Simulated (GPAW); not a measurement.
# Ga2O3 (P1) in GPAW: dielectric tensor with PBE

Aim: the dielectric tensor of Ga2O3 with PBE.

All numbers are computed with GPAW 26.7.0; they aren't measurements. Logs are shortened: lines on timing, memory, paths and dates and some standing lists are left out, and cuts for length are marked. The log counts tension as positive stress, the text compression.

## 1. The cell of the first run

The typed cell holds 10 atoms: a = 5.322 Å, b = 5.322 Å, c = 5.322 Å, α = 55.82°, β = 55.82°, γ = 55.82°.

## 2. Dielectric tensor, PBE (all atoms moved at random, sigma 0.15 Å a component)

Input file run.py:

```python
import numpy as np
from ase.dft.bandgap import bandgap
from ase.io import read, write
from gpaw import GPAW, PW
from gpaw.response.df import DielectricFunction

atoms = read('POSCAR')

calc = GPAW(mode=PW(650),
            xc='PBE',
            kpts={'size': (3, 3, 3), 'gamma': True},
            occupations={'name': 'fermi-dirac', 'width': 0.001},
            nbands=44,
            convergence={'density': 1e-06},
            maxiter=150,
            txt='gpaw.txt')
atoms.calc = calc
energy = atoms.get_potential_energy()
calc.write('gs.gpw')
write('result.traj', atoms)
print(f'Energy: {energy:.6f} eV')
print('Fermi level:', round(calc.get_fermi_level(), 4), 'eV')
print(f'Gap: {bandgap(calc)[0]:.4f} eV, direct: {bandgap(calc, direct=True)[0]:.4f} eV')

for size in [(3, 3, 3)]:
    name = 'x'.join(str(n) for n in size)
    dense = calc.fixed_density(kpts={'size': size, 'gamma': True},
                               nbands=110, convergence={'bands': 104, 'eigenstates': 1e-7},
                               update_fermi_level=True, txt=f'dense-{name}.txt')
    dense.write(f'{name}.gpw', mode='all')
    df = DielectricFunction(f'{name}.gpw', frequencies=np.array([0.0]), hilbert=False, eta=0.001,
                            ecut=80, nbands=104, intraband=False, txt=f'df-{name}.txt')
    for xc in ['RPA']:
        for direction in ['x', 'y', 'z', [0, 1, 1], [1, 0, 1], [1, 1, 0]]:
            e0, e = df.get_macroscopic_dielectric_constant(xc=xc, direction=direction)
            print(f'{name} {xc} {direction}: {e0:.4f} without, {e:.4f} with local fields')
```

Input file POSCAR:

```
Ga2O3
1.0
    2.4912496600      1.4383236600      4.4776700000
   -2.4912496600      1.4383236600      4.4776700000
    0.0000000000     -2.8766473200      4.4776700000
Ga O
4 6
Direct
    0.3275383300      0.3730255000      0.4339260900
    0.1226850000      0.1996506100      0.1309869800
    0.6575711600      0.6681613400      0.6067828300
    0.8117986800      0.8606050300      0.8644208700
    0.5719675800      0.9374977000      0.2597667500
    0.2931015800      0.5446146900      0.8991745800
    0.9691647800      0.1972850700      0.5753189600
    0.4882741500      0.0028275800      0.7620414600
    0.7493726300      0.4250905300      0.0293894900
    0.0085261100      0.7912419500      0.4381919900
```

Potentials or basis: GPAW PAW data sets (gpaw-data 1.2.1), pw.

Launch:

```
$ OMP_NUM_THREADS=1 python run.py
```

gpaw.txt:

```text
__  _  _
 | _ |_)|_||  |
 |__||  | ||/\| - 26.7.0

Input parameters:
  mode=PW(ecut=650.0),
  convergence={'density': 1e-06},
  kpts=MonkhorstPack(size=(3, 3, 3), gamma=True),
  maxiter=150,
  nbands=44,
  occupations=Occupations(name='fermi-dirac', width=0.001),
  xc=XC(name='PBE')

Diagonalizing LCAO Hamiltonian
Converting LCAO to pw mode

            Ga

           O Ga
                 O
          O
        O      O
            Ga O

            Ga

Atoms  # Å, Bohr magnetons
|   | symbol |         x |         y |         z |    initial magnetic moments |
|---|--------|-----------|-----------|-----------|-----------------------------|
| 0 |     Ga | -0.113320 | -0.240615 |  5.079871 | ( 0.0000,  0.0000,  0.0000) |
| 1 |     Ga | -0.191741 |  0.086820 |  2.029829 | ( 0.0000,  0.0000,  0.0000) |
| 2 |     Ga | -0.026383 |  0.161332 |  8.653166 | ( 0.0000,  0.0000,  0.0000) |
| 3 |     Ga | -0.121589 | -0.081176 | 11.359063 | ( 0.0000,  0.0000,  0.0000) |
| 4 |      O | -0.910627 |  1.423842 |  7.922037 | ( 0.0000,  0.0000,  0.0000) |
| 5 |      O | -0.626582 | -1.381701 |  7.777224 | ( 0.0000,  0.0000,  0.0000) |
| 6 |      O |  1.922945 |  0.022743 |  7.799066 | ( 0.0000,  0.0000,  0.0000) |
| 7 |      O |  1.209369 | -1.485761 |  5.611162 | ( 0.0000,  0.0000,  0.0000) |
| 8 |      O |  0.807868 |  1.604715 |  5.390455 | ( 0.0000,  0.0000,  0.0000) |
| 9 |      O | -1.949941 | -0.110198 |  5.543177 | ( 0.0000,  0.0000,  0.0000) |

Unit cell  # Å
| periodic |         x |         y |        z |  lengths |    angles |
|----------|-----------|-----------|----------|----------|-----------|
|      yes |  2.491250 |  1.438324 | 4.477670 | 5.322089 | 55.821579 |
|      yes | -2.491250 |  1.438324 | 4.477670 | 5.322089 | 55.821579 |
|      yes |  0.000000 | -2.876647 | 4.477670 | 5.322089 | 55.821579 |

Number of symmetries: 1
Symmetry operations  # r_c * U_cc + t_c -> r_c
|   | kind |            matrix            |
|---|------|------------------------------|
| 0 |  E   |  1, 0, 0,  0, 1, 0,  0, 0, 1 |

BZ-sampling:
  Number of BZ points: 27
  Number of IBZ points: 14

  Monkhorst-Pack size: [3, 3, 3]
  Monkhorst-Pack shift: [0, 0, 0]

K-points  # in reciprocal-cell coordinates
|     |                                coordinates |     weight |
|-----|--------------------------------------------|------------|
|   0 | (  0.00000000,   0.00000000,   0.00000000) | 0.03703704 |
|   1 | (  0.00000000,   0.00000000,   0.33333333) | 0.07407407 |
|   2 | (  0.00000000,   0.33333333,  -0.33333333) | 0.07407407 |
|   3 | (  0.00000000,   0.33333333,   0.00000000) | 0.07407407 |
|   4 | (  0.00000000,   0.33333333,   0.33333333) | 0.07407407 |
|   5 | (  0.33333333,  -0.33333333,  -0.33333333) | 0.07407407 |
|   6 | (  0.33333333,  -0.33333333,   0.00000000) | 0.07407407 |
|   7 | (  0.33333333,  -0.33333333,   0.33333333) | 0.07407407 |
|   8 | (  0.33333333,   0.00000000,  -0.33333333) | 0.07407407 |
|   9 | (  0.33333333,   0.00000000,   0.00000000) | 0.07407407 |
| ... |                                            |            |
|  13 | (  0.33333333,   0.33333333,   0.33333333) | 0.07407407 |

Plane wave coefficients: 3642
Cutoff: 650.0 eV

Spin-components: 1 (collinear spins)
Bands:           44
Projectors:      50
Spin-degeneracy: 2
Datatype:        complex128

Parallelization:
  kpt:    1
  domain: 1
  band:   1

Density:
  Valence electrons: 48.0
  Components: 1
  Grid points: [32 32 32]
  Charge: 0.0  # |e|

Potential:
  Grid points: [32 32 32]

species:
  Ga:
    name:    Gallium
    Z:       31.0
    valence: 3
    core:    28
    charge:  0.0  # [|e|]
    compensation charges:
      type: gauss
      rc: 0.37  # [Å]
      lmax: 2
    cutoffs:
      filter: 2.06  # [Å]
      core: 4.17  # [Å]
    projectors
    | kind |    occ | energy [eV] | rcut [Å] |
    |------|--------|-------------|----------|
    |   4s |  2.000 |      -8.945 |    1.164 |
    |   4p |  1.000 |      -2.580 |    1.164 |
    |    s |        |      18.266 |    1.164 |
    |    p |        |      24.631 |    1.164 |
    |    d |        |       0.000 |    1.164 |

    Using partial waves for Ga as LCAO basis

  O:
    name:    Oxygen
    Z:       8.0
    valence: 6
    core:    2
    charge:  0.0  # [|e|]
    compensation charges:
      type: gauss
      rc: 0.21  # [Å]
      lmax: 2
    cutoffs:
      filter: 1.17  # [Å]
      core: 0.83  # [Å]
    projectors
    | kind |    occ | energy [eV] | rcut [Å] |
    |------|--------|-------------|----------|
    |   2s |  2.000 |     -23.961 |    0.688 |
    |   2p |  4.000 |      -9.029 |    0.598 |
    |    s |        |       3.251 |    0.688 |
    |    p |        |      18.182 |    0.598 |
    |    d |        |       0.000 |    0.619 |

    Using partial waves for O as LCAO basis

Reference energy: -223783.799923  # eV

eigensolver:
  PPCG
  Converge bands: occupied
  niter=2

density mixing:
  MSR1-Mixer
  Pratt-step length: 0.05
  Maximum mixing coefficient: 0.75
  Old densities: 10
  SVD Regularization: 0.005
  Good broyden scale: 1.0
  Trust region scale: 1.0
  Backstep threshold: 4.0
  History deletion threshold: 6.0
  Fourier metric: weight=20.0, sigma=0.015

occupation numbers:
  Fermi-Dirac:
    width: 0.0010  # eV

poisson solver:
  ecut: 5200.0  # eV

xc functional:
  name: PBE with 2 nearest neighbor stencil

convergence criteria:
- Maximum integral of absolute [dens]ity change: 1e-06 electrons / valence electron
- Maximum [total energy] change in last 3 cyles: 0.0005 eV / valence electron
- Maximum integral of absolute [eigenst]ate change: 4e-08 eV^2 / valence electron
maximum number of iterations: 150

SCF iterations
|iter     | |      energy | eigst |  dens |
|---------|-|-------------|-------|-------|
|iter:   1| |  -65.182959 | +0.23 |       |
|iter:   2| |  -62.807776 | -1.63 | -0.67 |
|iter:   3| |  -56.236056 | -0.76 | -0.73 |
|iter:   4| |  -56.213174 | -2.75 | -1.36 |
|iter:   5| |  -56.221193c| -3.25 | -1.63 |
|iter:   6| |  -56.215855c| -3.88 | -2.30 |
|iter:   7| |  -56.215990c| -5.24 | -2.80 |
|iter:   8| |  -56.216027c| -6.08 | -3.23 |
|iter:   9| |  -56.216026c| -6.62 | -3.75 |
|iter:  10| |  -56.216026c| -7.76c| -4.13 |
|iter:  11| |  -56.216026c| -7.72c| -4.67 |
|iter:  12| |  -56.216026c| -8.44c| -5.19 |
|iter:  13| |  -56.216026c| -9.12c| -5.53 |
|iter:  14| |  -56.216026c| -9.82c| -6.02c|

Converged in 14 steps
Energy contributions relative to reference atoms: (reference = -223783.799923)

Energy contributions:
  Kinetic:         174.143082
  Coulomb:        -149.882610
  Zero:              1.588836
  External:          0.000000
  Xc:              -82.065334
  Entropy:          -0.000000
  Spinorbit:         0.000000
  ----------------------------
  Free energy:     -56.216026
  Extrapolated:    -56.216026

dipole moment: (-0.241048, 1.027802, -14.503769)  # |e|*Ang

Fermi level: 6.294
Eigenvalues  # (at kpt = [0.000, 0.000, 0.000])
| band index |      eig [eV] | occ [0-2] |
|------------|---------------|-----------|
|          0 |       -13.693 |     2.000 |
|        ... |               |           |
|         16 |         4.766 |     2.000 |
|         17 |         4.878 |     2.000 |
|         18 |         5.239 |     2.000 |
|         19 |         5.374 |     2.000 |
|         20 |         5.450 |     2.000 |
|         21 |         5.824 |     2.000 |
[... 8 lines left out ...]
|         30 |        16.027 |     0.000 |
|         31 |        16.335 |     0.000 |
|        ... |               |           |
|         43 |        23.970 |     0.000 |

Gap: 1.803 eV
Transition (v -> c):
  (s=0, k=0, n=23, [0.00, 0.00, 0.00]) -> (s=0, k=0, n=24, [0.00, 0.00, 0.00])
No difference between direct/indirect transitions
# Writing to gs.gpw (mode='')
```

It took 2.4 min on 1 thread of Intel Xeon 6975P-C (Granite Rapids), shared host; peak memory 0.57 GiB.

Results:

```
Free energy                             : -56.2160 eV
Band gap on the k mesh                  : 1.80 eV, direct
Electronic dielectric tensor (diagonal) : 5.23, 4.74, 4.74
```

Electronic dielectric tensor:
```
5.23 0.06 0.00
0.06 4.74 0.01
0.00 0.01 4.74
```

Caveat: the k mesh is coarse (spacing up to 0.51 Å⁻¹), so the values aren't converged; the long-wavelength limit can be off by a per cent or two; an odd mesh through Γ misses points on the zone boundary, where band edges often lie.
